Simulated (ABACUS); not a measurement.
## NaBi under changes of volume

One of the cells (28.218 Å³/atom); the others are scaled copies at fixed shape and fractional positions:

```
Bi Na
1.0
     3.40520    0.00000    0.00000
     0.00000    3.40520    0.00000
     0.00000    0.00000    4.86714
Bi Na
1 1
Cartesian
  0.0000 0.0000 0.0000
  1.7026 1.7026 2.4336
```

The cell is a database's computed one.

* Program: ABACUS 3.10.1
* Functional: PBE
* Potentials or basis: PseudoDojo NC SR 0.4.1 PBE standard
* Cutoff: 1211 eV
* Density cutoff: 4844 eV
* Basis: plane waves
* k mesh: 8 × 8 × 6
* Occupations: fermi-dirac, width 0.05 eV
* Spin: no spin polarisation

```tsv
volume (Å³/atom)	energy over the lowest point (meV/atom)	pressure (GPa)
26.525	23.02	3.3
27.090	13.12	2.4
27.654	6.18	1.6
28.218	1.89	0.9
28.783	0.00	0.2
29.347	0.25	-0.3
29.911	?	?
```

Question: What does the run at 29.911 Å³/atom give?

Answer: Energy over the lowest point 2.44 meV/atom; pressure -0.9 GPa.

Worked out: A Birch-Murnaghan fit of order 3 (a polynomial in V^(-2/3)) to the other rows has its minimum at 28.99 Å³/atom with B0 = V·E''(V) = 30 GPa and B' = 4.3 at fixed shape and positions, which overstates the stiffness. It gives 2.45 meV/atom at 29.911 Å³/atom, against the run's 2.44, and -dE/dV = -0.9 GPa, against -0.9.

Energies are extrapolated to zero smearing.

Cost: 7 timed runs behind this (PBE equation of state; inputs of 2 atoms) needed 17 to 20 s of wall time each (median 20 s), on 4 MPI ranks of Intel Xeon Platinum 8488C (Sapphire Rapids). Launch command: `OMP_NUM_THREADS=1 mpirun -np 4 abacus > log`. The hosts were shared, so the times are rough.
